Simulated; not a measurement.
## Stress against strain in HfRh3

```yaml
crystal:
  lattice:
    - [3.91100, 0.00000, 0.00000]
    - [0.00000, 3.91100, 0.00000]
    - [0.00000, 0.00000, 3.91100]
  atoms:
    - { symbol: Hf, position: [0.00000, 0.00000, 0.00000] }
    - { symbol: Rh, position: [0.00000, 0.50000, 0.50000] }
    - { symbol: Rh, position: [0.50000, 0.00000, 0.50000] }
    - { symbol: Rh, position: [0.50000, 0.50000, 0.00000] }
```

Atom numbers follow the list: Hf1, Rh2, Rh3, Rh4.

The cell comes from COD entry 1537856, which wasn't checked; take it as a given geometry.

Spin polarisation is left out, and whether a magnetic state lies lower isn't shown here.

Spin–orbit coupling is left out, though it moves levels of the heavy atoms by tenths of an eV or more.

Level of theory: DFT, PBEsol, all-electron LAPW, scalar-relativistic.

Settings: a Γ-centred 9×9×9 k mesh, Fermi–Dirac smearing of 0.05 eV, basis error target 0.5 meV/atom, no spin polarisation.

The strain is applied along the Cartesian axes of the cell as listed (the other components stay zero). Fractional coordinates are held (clamped ions).

σ is the change of stress from the unstrained cell, whose pressure is -2.99 GPa (positive in compression); in σ tension is positive, so slopes are stress–strain coefficients at that pressure. In a metal the k mesh adds noise.

Only quantities that a quadratic follows smoothly over the whole series are listed; rougher ones are left out.

| εzz | σzz (GPa) | σxx (GPa) |
| --- | --- | --- |
| -0.0200 | -7.13 | -3.85 |
| 0.0000 | 0.00 | 0.00 |
| 0.0100 | 3.26 | 1.73 |
| 0.0200 | 6.34 | 3.33 |

Task: Fit the series and read off the stiffness at zero strain.

Result: Least-squares fits y = p0 + p1 x + p2 x² to the rows give σzz (GPa): p1 = 337, p2 = -980; σxx (GPa): p1 = 179, p2 = -650. So C11 = 337 GPa and C12 = 179 GPa, which gives B = (C11 + 2 C12)/3 = 232 GPa.

Task: One run, at εzz = -0.0100, is withheld. Predict its row.

Result: The fits give -3.47, -1.86; the run gave -3.46, -1.86.

Cost: 5 timed runs behind this (inputs of 4 atoms) needed 3.2 to 3.6 min of wall time each (median 3.3 min), on one thread of Arm Neoverse V1 or Arm Neoverse V2. Launch command: `dft run input.yaml --threads 1 --pin off --max-ram 4096MiB --backend cpu --events-out ev --progress --plain --runs-dir out`. The hosts were shared, so the times are rough. The program was a development build.
